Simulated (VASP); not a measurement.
The system is Al2O3.

```
CELL_PARAMETERS angstrom
2.39880 1.38495 4.46271
-2.39880 1.38495 4.46271
0.00000 -2.76990 4.46271
ATOMIC_POSITIONS crystal
Al 0.69320 0.69320 0.69320
Al 0.30680 0.30680 0.30680
Al 0.50000 0.50000 0.50000
Al 0.00000 0.00000 0.00000
O 0.10797 0.39604 0.72036
O 0.27964 0.89203 0.60396
O 0.60396 0.27964 0.89203
O 0.39604 0.72036 0.10797
O 0.72036 0.10797 0.39604
O 0.89203 0.60396 0.27964
```

Measurements of this composition are mostly on another form, of space group No. 167.

Base run:

* Program: VASP 6.6.1
* Functional: PBE
* Potentials or basis: VASP PAW PBE potentials, release 64 (Al, O)
* Cutoff: 520 eV
* k mesh: 5 × 5 × 5
* Occupations: gaussian, width 0.02 eV
* Spin: no spin polarisation

Its results: band gap on the k mesh 6.07 eV, indirect (least direct gap 6.09 eV).

Problem. The run is repeated on the same cell with these changes: functional from PBE to PBEsol. What comes out?

Solution. Band gap on the k mesh 5.97 eV, indirect (least direct gap 5.99 eV).

Caveats: an odd mesh through Γ misses points on the zone boundary, where band edges often lie.

Timing: of two timed runs behind this (inputs of 10 atoms), the shorter took 44 s of wall time and the longer 20 min, on one MPI rank of Intel Xeon 6975P-C (Granite Rapids) or Intel Xeon Platinum 8259CL (Skylake/Cascade Lake). Launch command: `mpirun -np 1 vasp_std > vasp.out`. The hosts were shared, so the times are rough.
